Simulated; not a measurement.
Several inputs for Li₂HN

Cell: a computed structure from the Materials Project (it need not be an observed phase).

Space group Pnma (No. 62); a = 7.8392, b = 3.6005, c = 4.9175 Å.

```csv
site,Wyckoff,site symmetry,x,y,z
Li1,4c,.m.,0.6018,0.2500,0.0357
Li5,4c,.m.,0.7023,0.2500,0.5900
H,4c,.m.,0.9215,0.2500,0.1069
N,4c,.m.,0.8525,0.2500,0.2858
```

One atom of each set is listed.

Reference run. Level of theory: DFT, PBE, plane waves and PAW, scalar-relativistic, 420 eV cutoff, Γ-centred 4×8×6 k-points, Fermi–Dirac smearing 0.02 eV.

It gives V_zz (10²¹ V/m²) N 6.03 (η 0.17), H 3.71 (η 0.02), Li5 0.40 (η 0.13), among others. Each of these runs changes the input as listed (caps on SCF iterations aside):

A. hamiltonian.xc: pbe → rpbe; scf.mixing.algorithm: not typed → msr1; scf.mixing.beta: not typed → 0.2; scf.mixing.ndim: not typed → 4; scf.occupations.width: 0.02 → 0.15
B. kpoints.mp_grid.shift: not typed → [0.5, 0.5, 0.5]

**Question.** Which of these changes matter for the gradients?

**Answer.** 

```json
{"run": "A", "N V_zz (η)": "6.21 (0.16)", "H V_zz (η)": "3.72 (0.02)", "Li5 V_zz (η)": "0.40 (0.12)", "largest change of a gradient tensor, all atoms": "0.19", "note": "converged; another functional"}
{"run": "B", "N V_zz (η)": "6.03 (0.17)", "H V_zz (η)": "3.71 (0.02)", "Li5 V_zz (η)": "0.40 (0.13)", "largest change of a gradient tensor, all atoms": "0.00", "note": "converged"}
```

Run A moves them most, on N (V_zz from 6.03 to 6.21).

Run A changes hamiltonian.xc, scf.occupations together, so the table can't tell their shares apart.

On the reference run: With these PAW files V_zz is typically within 2 to 3 % of all-electron values, but misses above 10 % occur on Li.

Timing: 3 timed runs behind this (inputs of 16 atoms) needed 7.1 to 26 s of wall time each, on one thread of Arm Neoverse V2 or Intel Xeon 6975P-C (Granite Rapids). Launch command: `dft run input.yaml --threads 1 --pin off --max-ram 2560MiB --backend cpu --events-out ev --progress --plain --runs-dir out`. The hosts were shared with other jobs. The program was a development build.
